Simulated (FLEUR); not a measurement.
# BaO (Fm-3m) in FLEUR: single point with PBEsol

Aim: the single point of BaO with PBEsol.

All numbers are computed with FLEUR MaX-R8.1 (later development tree); they aren't measurements. Logs are shortened: lines on timing, memory, paths and dates and some standing lists are left out, and cuts for length are marked.

**1. The structure**

The structure is cubic, space group Fm-3m (No. 225). The conventional cell has a = 5.500 Å, b = 5.500 Å, c = 5.500 Å, α = 90.00°, β = 90.00°, γ = 90.00°. Around Ba (site symmetry m-3m) lie 6 O at 2.75 Å. O (site symmetry m-3m) has 6 Ba at 2.75 Å as nearest neighbours.

**2. Single point, PBEsol**

inp.xml

```xml
<?xml version="1.0" encoding="UTF-8" standalone="no"?>
<fleurInput fleurInputVersion="0.39">
   <comment>
      BaO                                                                                                 
   </comment>
   <calculationSetup>
      <cutoffs Kmax="4.1" Gmax="12.7" GmaxXC="12.7" numbands="0"/>
      <scfLoop itmax="60" minDistance="0.00001" maxIterBroyd="15" imix="Anderson" alpha="0.05" precondParam="0.0" spinf="2.0" sdNocoIR="T"/>
      <coreElectrons ctail="T" frcor="F" kcrel="0" coretail_lmax="0"/>
      <xcFunctional name="PBEs" relativisticCorrections="F"/>
      <magnetism jspins="1"/>
      <soc l_soc="F" theta="0.0" phi="0.0" spav="F"/>
      <expertModes spex="0" secvar="F"/>
      <geometryOptimization l_f="F" forcealpha="1.0" forcemix="BFGS" epsdisp="0.00001" epsforce="0.00001"/>
      <ldaU l_linMix="F" mixParam="0.05" spinf="1.0"/>
   </calculationSetup>
   <cell>
      <bzIntegration valenceElectrons="26.0" mode="hist" fermiSmearingEnergy="0.00183747">
         <kPointListSelection listName="default-1"/>
         <!-- k-points included here -->
         <xi:include xmlns:xi="http://www.w3.org/2001/XInclude" href="kpts.xml"> </xi:include>
      </bzIntegration>
      <!-- symmetry operations included here -->
      <xi:include xmlns:xi="http://www.w3.org/2001/XInclude" href="sym.xml"> </xi:include>
      <bulkLattice scale="1.0">
         <bravaisMatrix>
            <row-1>    0.0000000000000000     5.1967468426499996     5.1967468426499996</row-1>
            <row-2>    5.1967468426499996     0.0000000000000000     5.1967468426499996</row-2>
            <row-3>    5.1967468426499996     5.1967468426499996     0.0000000000000000</row-3>
         </bravaisMatrix>
      </bulkLattice>
   </cell>
   <atomSpecies>
      <species name="Barium (Ba)" element="Ba" atomicNumber="56">
         <mtSphere radius="2.58" gridPoints="879" logIncrement="0.015"/>
         <atomicCutoffs lmax="10" lnonsphr="10"/>
         <electronConfig flipSpins="F">
            <coreConfig>(1s1/2) (2s1/2) (2p1/2) (2p3/2) (3s1/2) (3p1/2) (3p3/2) (4s1/2) (3d3/2) (3d5/2) (4p1/2) (4p3/2)</coreConfig>
            <valenceConfig>(5s1/2) (4d3/2) (4d5/2) (5p1/2) (5p3/2) (6s1/2)</valenceConfig>
         </electronConfig>
         <energyParameters s="6" p="5" d="4" f="4"/>
         <lo type="SCLO" l="0" n="5" eDeriv="0"/>
         <lo type="HELO" l="1" n="6" eDeriv="0"/>
         <lo type="HELO" l="1" n="6" eDeriv="1"/>
         <lo type="HELO" l="2" n="5" eDeriv="0"/>
         <lo type="HELO" l="2" n="5" eDeriv="1"/>
         <lo type="SCLO" l="3" n="4" eDeriv="2"/>
      </species>
      <species name="Oxygen (O)" element="O" atomicNumber="8">
         <mtSphere radius="2.09" gridPoints="715" logIncrement="0.015"/>
         <atomicCutoffs lmax="9" lnonsphr="9"/>
         <electronConfig flipSpins="F">
            <coreConfig>(1s1/2)</coreConfig>
            <valenceConfig>(2s1/2) (2p1/2) (2p3/2)</valenceConfig>
            <stateOccupation state="(2p1/2)" spinUp="0.666667" spinDown="0.666667"/>
            <stateOccupation state="(2p3/2)" spinUp="1.333333" spinDown="1.333333"/>
         </electronConfig>
         <energyParameters s="2" p="2" d="3" f="4"/>
         <lo type="SCLO" l="0" n="2" eDeriv="2"/>
         <lo type="SCLO" l="1" n="2" eDeriv="2"/>
         <lo type="SCLO" l="2" n="3" eDeriv="2"/>
      </species>
   </atomSpecies>
   <atomGroups>
      <atomGroup species="Barium (Ba)">
         <relPos label="                   1">.0000000000 .0000000000 .0000000000</relPos>
         <force calculate="T" relaxXYZ="TTT"/>
      </atomGroup>
      <atomGroup species="Oxygen (O)">
         <relPos label="                   2">1.000/2.000 1.000/2.000 1.000/2.000</relPos>
         <force calculate="T" relaxXYZ="TTT"/>
      </atomGroup>
   </atomGroups>
   <output dos="F" band="F" slice="F">
      <checks vchk="F" cdinf="F"/>
      <bandDOS minEnergy="-.5*Htr" maxEnergy="0.5*Htr" sigma="0.015" storeEVData="T"/>
      <vacuumDOS vacdos="F" integ="F" star="F" nstars="0" locx1="0.0" locy1="0.0" locx2="0.0" locy2="0.0" nstm="0" tworkf="0.0"/>
      <unfoldingBand unfoldBand="F" supercellX="1" supercellY="1" supercellZ="1"/>
      <plotting iplot="0" polar="F">
         <plot TwoD="T" vec1="  1.0  0.0  0.0" vec2="  0.0  1.0  0.0" vec3="  0.0  0.0  1.0" zero="  0.0  0.0  0.0" file="plot"/>
      </plotting>
      <chargeDensitySlicing numkpt="0" minEigenval="0.0" maxEigenval="0.0" nnne="0" pallst="F"/>
      <specialOutput eonly="F"/>
      <moessbauerParams electricFieldGradient="T" isomerShift="T" coreHyperfine="T" valenceHyperfine="T"/>
      <magneticCircularDichroism mcd="F" energyLo="-10.0" energyUp="0.0"/>
   </output>
  <!-- We include the file relax.xml here to enable relaxations (see documentation) -->
  <xi:include xmlns:xi="http://www.w3.org/2001/XInclude" href="relax.xml"> <xi:fallback/> </xi:include>
</fleurInput>
```

crystal.txt

```
BaO
&input cartesian=F /
0.0000000000  2.7500000000  2.7500000000
2.7500000000  0.0000000000  2.7500000000
2.7500000000  2.7500000000  0.0000000000
1.8897261246
1.0 1.0 1.0

2
56 0.0000000000  0.0000000000  0.0000000000
8 0.5000000000  0.5000000000  0.5000000000

&kpt div1=8 div2=8 div3=8 gamma=T /
```

Potentials or basis: all-electron, FLAPW.

Started as:

```
inpgen -f crystal.txt -profile fastHighL
# inp.xml edited to the form shown
fleur_MPI
```

The program printed:

```text
Welcome to FLEUR        (www.flapw.de)
      MaX-Release 8.1          (www.max-centre.eu)

 ========== k-point set info ==========
 Selected k-point list: default-1
 k-point list type: mesh
 8 x 8 x 8
 Number of k points: 29

 ------------Calculation Setup---------------------------
 Number of MPI-tasks      :            1
 Number of PE/node        :            1
 Number of OMP-threads    :            1
 Most efficient MPI parallelization for:
           1          29
 Additional eigenvalue parallelization possible
 Number of basis functions:          418
 Approximate size of matrices (H+S) per k-point:         0.003 GB
 --------------------------------------------------------
 Iteration:     1   Distance:      19.75783051 me/bohr^3
 Iteration:     2   Distance:      16.15569121 me/bohr^3
 Iteration:     3   Distance:       5.57291345 me/bohr^3
 Iteration:     4   Distance:       9.45509357 me/bohr^3
 Iteration:     5   Distance:       1.35712266 me/bohr^3
 Iteration:     6   Distance:       1.08673727 me/bohr^3
 Iteration:     7   Distance:       0.19926859 me/bohr^3
 Iteration:     8   Distance:       0.13050479 me/bohr^3
 Iteration:     9   Distance:       0.01815967 me/bohr^3
 Iteration:    10   Distance:       0.02110471 me/bohr^3
 Iteration:    11   Distance:       0.00247637 me/bohr^3
 Iteration:    12   Distance:       0.00187670 me/bohr^3
 Iteration:    13   Distance:       0.00188521 me/bohr^3
 Iteration:    14   Distance:       0.00004639 me/bohr^3
 Iteration:    15   Distance:       0.00000461 me/bohr^3

 ********************************************************************
 Run finished successfully
 Stop message:
   all done
 ********************************************************************
```

out.xml (last iteration):

```text
<iteration numberForCurrentRun="   15" overallNumber="   15">
         <energyParameters units="Htr">
            <atomicEP atomType="1" spin="1" branch="6s" branchLowest="-0.43" branchHighest="3.54" value="0.2562393628"/>
            <atomicEP atomType="1" spin="1" branch="5p" branchLowest="-6.04" branchHighest="0.30" value="-0.1157530569"/>
            <atomicEP atomType="1" spin="1" branch="4d" branchLowest="-27.48" branchHighest="-2.69" value="-2.6586054455"/>
            <atomicEP atomType="1" spin="1" branch="4f" branchLowest="-9.99" branchHighest="0.79" value="0.5215179441"/>
            <loAtomicEP atomType="1" spin="1" branch="5s" branchLowest="-8.35" branchHighest="-0.43" value="-0.6595209366"/>
            <heloAtomicEP atomType="1" spin="1" branch="6p" branchLowest="2.87" branchHighest="2.87" value="2.8703517723"/>
            <heloAtomicEP atomType="1" spin="1" branch="6p" branchLowest="2.87" branchHighest="2.87" value="2.8703517723"/>
            <heloAtomicEP atomType="1" spin="1" branch="5d" branchLowest="1.09" branchHighest="1.09" value="1.0902752174"/>
            <heloAtomicEP atomType="1" spin="1" branch="5d" branchLowest="1.09" branchHighest="1.09" value="1.0902752174"/>
            <loAtomicEP atomType="1" spin="1" branch="4f" branchLowest="-9.99" branchHighest="0.79" value="0.5213083273"/>
            <atomicEP atomType="2" spin="1" branch="2s" branchLowest="-18.16" branchHighest="-0.05" value="-0.2728758642"/>
            <atomicEP atomType="2" spin="1" branch="2p" branchLowest="-9.99" branchHighest="0.54" value="0.2420113197"/>
            <atomicEP atomType="2" spin="1" branch="3d" branchLowest="-9.99" branchHighest="3.08" value="0.6555255897"/>
            <atomicEP atomType="2" spin="1" branch="4f" branchLowest="-9.99" branchHighest="5.14" value="0.8172920109"/>
            <loAtomicEP atomType="2" spin="1" branch="2s" branchLowest="-18.16" branchHighest="-0.05" value="-0.2728758642"/>
            <loAtomicEP atomType="2" spin="1" branch="2p" branchLowest="-9.99" branchHighest="0.54" value="0.2416845425"/>
            <loAtomicEP atomType="2" spin="1" branch="3d" branchLowest="-9.99" branchHighest="3.08" value="0.6555261452"/>
         </energyParameters>
         <eigenvalues>
            <eigenvaluesAt spin="1" ikpt="1" k_x="0.00000000" k_y="0.00000000" k_z="0.00000000">
                      -2.6964962930       -2.6964962930       -2.6964962930       -2.6960788341       -2.6960788341
                      -0.6644419612       -0.2688785825       -0.0928834429       -0.0928834429       -0.0928834429
                       0.2628998235        0.2628998235        0.2628998235        0.4110090841        0.4541947127
                       0.4541947127        0.4541947127        0.5401499954        0.5401499954        0.5533434736
                       0.6698621616
            </eigenvaluesAt>
            <eigenvaluesAt spin="1" ikpt="2" k_x="0.00000000" k_y="0.00000000" k_z="0.12500000">
                      -2.6964960729       -2.6964958383       -2.6964958383       -2.6960782539       -2.6960782539
                      -0.6629614214       -0.2731413024       -0.0943843079       -0.0935898841       -0.0935898841
                       0.2509410970        0.2560196051        0.2560196051        0.4345247440        0.4460717150
                       0.4641332469        0.4641332469        0.5541411551        0.5541411551        0.5806055695
                       0.6664236719
            </eigenvaluesAt>
            <eigenvaluesAt spin="1" ikpt="3" k_x="0.00000000" k_y="0.00000000" k_z="0.25000000">
                      -2.6964954998       -2.6964944340       -2.6964944340       -2.6960775037       -2.6960775037
                      -0.6592885364       -0.2834645510       -0.0977721986       -0.0952585074       -0.0952585074
[... 22 lines left out ...]
         </valenceDensity>
         <coreStates atomType="     1" atomicNumber=" 56" spin="1" kinEnergy="   8418.7977471011" eigValSum="  -4972.3248186105" lostElectrons=" 0.000025">
            <state n="1" l="0" j="0.5" energy="-1366.9527830046" weight="1.0000000000"/>
            <state n="2" l="0" j="0.5" energy="-215.4961803803" weight="1.0000000000"/>
            <state n="2" l="1" j="0.5" energy="-202.9782276828" weight="1.0000000000"/>
            <state n="2" l="1" j="1.5" energy="-188.9590962061" weight="2.0000000000"/>
            <state n="3" l="0" j="0.5" energy="-45.0150269858" weight="1.0000000000"/>
            <state n="3" l="1" j="0.5" energy="-39.7607086982" weight="1.0000000000"/>
            <state n="3" l="1" j="1.5" energy="-37.0512625849" weight="2.0000000000"/>
            <state n="4" l="0" j="0.5" energy="-8.3497736194" weight="1.0000000000"/>
            <state n="3" l="2" j="1.5" energy="-27.8269510522" weight="2.0000000000"/>
            <state n="3" l="2" j="2.5" energy="-27.2491190277" weight="3.0000000000"/>
            <state n="4" l="1" j="0.5" energy="-6.4401276184" weight="1.0000000000"/>
            <state n="4" l="1" j="1.5" energy="-5.8738022732" weight="2.0000000000"/>
         </coreStates>
         <coreStates atomType="     2" atomicNumber="  8" spin="1" kinEnergy="     58.0565005432" eigValSum="    -36.3100309278" lostElectrons=" 0.000000">
            <state n="1" l="0" j="0.5" energy="-18.1550154639" weight="1.0000000000"/>
         </coreStates>
         <allElectronCharges>
            <spinDependentCharge spin="1" total="64.0000000" interstitial="2.4938026" mtSpheres="61.5061974"/>
            <totalCharge value="63.9999999967"/>
         </allElectronCharges>
         <moessbauerParams unitsHFF="kG" unitsIS="e/bohr^3" unitsEFG="Htr/bohr^2">
            <coreIsomerShift atomType="1" isTotal="329583.73641">
               <shell n="1" l="0" isomerShift="284503.93754"/>
               <shell n="2" l="0" isomerShift="34956.10164"/>
               <shell n="2" l="1" isomerShift="1092.62524"/>
               <shell n="3" l="0" isomerShift="7123.78438"/>
               <shell n="3" l="1" isomerShift="243.33419"/>
               <shell n="4" l="0" isomerShift="1611.47587"/>
               <shell n="3" l="2" isomerShift="0.00006"/>
               <shell n="4" l="1" isomerShift="52.47749"/>
            </coreIsomerShift>
            <coreIsomerShift atomType="2" isTotal="303.30239">
               <shell n="1" l="0" isomerShift="303.30239"/>
            </coreIsomerShift>
            <isomerShift atomType="1" nucleusRadius="0.0001219" averageDensity="329860.49453"/>
            <isomerShift atomType="2" nucleusRadius="0.0000595" averageDensity="318.49823"/>
            <electricFieldGradient atomType="1" VXX="0.00000" VYY="0.00000" VZZ="0.00000" asymParam="0.00000">
            </electricFieldGradient>
            <electricFieldGradient atomType="2" VXX="0.00000" VYY="0.00000" VZZ="0.00000" asymParam="0.00000">
            </electricFieldGradient>
         </moessbauerParams>
         <totalEnergy                                    value="    -8211.3043794184" units="Htr">
            <sumOfEigenvalues                            value="    -5036.6685716611">
               <coreElectrons value="-5008.6348495383"/>
               <valenceElectrons value="-28.0337221229"/>
            </sumOfEigenvalues>
            <densityCoulombPotentialIntegral value="-13528.5295625004"/>
            <densityEffectivePotentialIntegral value="-13796.0870834162"/>
            <chargeDenXCDenIntegral value="-203.5024598714"/>
            <FockExchangeEnergyValence value="0.0000000000"/>
            <FockExchangeEnergyCore value="0.0000000000"/>
            <atomTypeDependentContributions atomType="1">
               <electronNucleiInteractionDifferentMTs value="9876.4683446165"/>
               <MadelungTerm value="-34.9454082792"/>
            </atomTypeDependentContributions>
            <atomTypeDependentContributions atomType="2">
               <electronNucleiInteractionDifferentMTs value="90.1973714882"/>
               <MadelungTerm value="-1.3445256680"/>
            </atomTypeDependentContributions>
            <tkbTimesEntropy value="0.0000000000"/>
            <freeEnergy value="-8211.3043794184"/>
            <extrapolationTo0K value="-8211.3043794184"/>
         </totalEnergy>
         <densityConvergence units="me/bohr^3">
            <chargeDensity spin="1" distance="0.0000046128"/>
         </densityConvergence>
      </iteration>
```

Run time: 20 s. Hardware: 1 thread of Intel Xeon 6975P-C (Granite Rapids), shared host; peak memory 0.07 GiB.

Results:

```yaml
Free_energy: -223440.9751 eV
Band_gap_on_the_k_mesh: 1.86 eV, direct
Valence_electrons_inside_the_program's_atomic_spheres: Ba 17.29; O 6.21 (radii Ba 2.58, O 2.09 bohr)
```

Levels at points of the mesh, in eV from the valence-band top:
| k point | band 9 | band 10 | band 11 | band 12 | band 13 | band 14 | band 15 | band 16 | band 17 | band 18 |
| --- | --- | --- | --- | --- | --- | --- | --- | --- | --- | --- |
| (0.00, 0.00, 0.00) | -10.21 | -10.21 | -0.52 | -0.52 | -0.52 | 3.51 | 4.68 | 4.68 | 4.68 | 7.02 |
| (0.00, 0.00, 0.50) | -10.33 | -10.33 | -2.12 | -1.60 | -1.60 | 4.91 | 7.26 | 7.26 | 7.29 | 9.06 |
| (0.00, 0.50, 0.50) | -10.85 | -10.85 | -0.26 | -0.26 | 0.00 | 1.86 | 6.06 | 8.37 | 9.06 | 9.56 |

Core levels (eV from the Fermi level):
| atom | levels |
| --- | --- |
| 1 Ba | 1s1/2 -37204.4, 2s1/2 -5871.6, 2p1/2 -5531.0, 2p3/2 -5149.5, 3s1/2 -1232.6, 3p1/2 -1089.6, 3p3/2 -1015.9, 4s1/2 -234.9, 3d3/2 -764.9, 3d5/2 -749.2, 4p1/2 -182.9, 4p3/2 -167.5 |
| 2 O | 1s1/2 -501.7 |

Caveat: spin-orbit coupling is left out, which moves the levels of the heavy elements. A k mesh can miss the band edges.
